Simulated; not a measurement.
# SnO$_{2}$: hydrostatic pressure series

All numbers below come from DFT PBE, scalar-relativistic, plane waves, PAW. Settings: 420 eV cutoff, 6×6×8 k-mesh, Gaussian smearing of 0.02 eV, no spin polarisation.

Starting point, cell and atoms relaxed:

```xyz
6
Lattice="4.8265 0.0000 0.0000 0.0000 4.8284 0.0000 0.0000 0.0000 3.2382" Properties=species:S:1:pos:R:3 pbc="T T T"
Sn    2.4133    2.4142    1.6191
Sn    0.0000    0.0000    0.0000
O     1.4793    1.4807    0.0000
O     3.8926    0.9335    1.6191
O     0.9339    3.8949    1.6191
O     3.3472    3.3477    0.0000
```

Cell and atoms are relaxed at each pressure within the symmetry of the start, at zero temperature, so transitions that lower the symmetry aren't seen. The k-mesh given is that at zero pressure and may differ at others. a, b and c are the lengths of the cell vectors above. Gaps are Kohn–Sham gaps over the whole zone.

| P (GPa) | V (Å³/atom) | V/V0 | a (Å) | b (Å) | c (Å) |
| --- | --- | --- | --- | --- | --- |
| -2 | 12.73 | 1.012 | 4.853 | 4.853 | 3.244 |
| 0 | 12.58 | 1.000 | 4.827 | 4.828 | 3.238 |
| 2 | 12.43 | 0.988 | 4.804 | 4.804 | 3.232 |
| 5 | 12.24 | 0.973 | 4.773 | 4.773 | 3.223 |
| 10 | 11.95 | 0.950 | 4.726 | 4.726 | 3.209 |
| 20 | 11.46 | 0.911 | 4.647 | 4.647 | 3.184 |
| 40 | 10.51 | 0.836 | 4.443 | 4.560 | 3.113 |

**Question.** Does the structure keep its space group?

**Answer.** No: P4_2/mnm (136) at -2 GPa, P4_2/mnm (136) at 0 GPa, P4_2/mnm (136) at 2 GPa, P4_2/mnm (136) at 5 GPa, P4_2/mnm (136) at 10 GPa, P4_2/mnm (136) at 20 GPa, Pnnm (58) at 40 GPa.

**Question.** Which cell vector or vectors give way most up to 40 GPa?

**Answer.** a: the changes are a -7.9 %, b -5.6 %, c -3.9 %.

**Question.** What does pressure do to the gap?

**Answer.** The gaps are 0.57 eV at -2 GPa, 0.68 eV at 0 GPa, 0.79 eV at 2 GPa, 0.95 eV at 5 GPa, 1.20 eV at 10 GPa, 1.67 eV at 20 GPa, 2.81 eV at 40 GPa.

Time and hardware: 13 of the runs behind this (inputs of 6 atoms) took 14 s to 3.3 min of wall time each (median 38 s), on one thread of Arm Neoverse V1 or Intel Xeon 6975P-C (Granite Rapids). For example: PBE cell relaxation, 42 s. Launch command: `dft run input.yaml --threads 1 --pin off --max-ram 2560MiB --backend cpu --events-out ev --progress --plain --runs-dir out`. The hosts were shared, so the times are rough. The program was a development build.
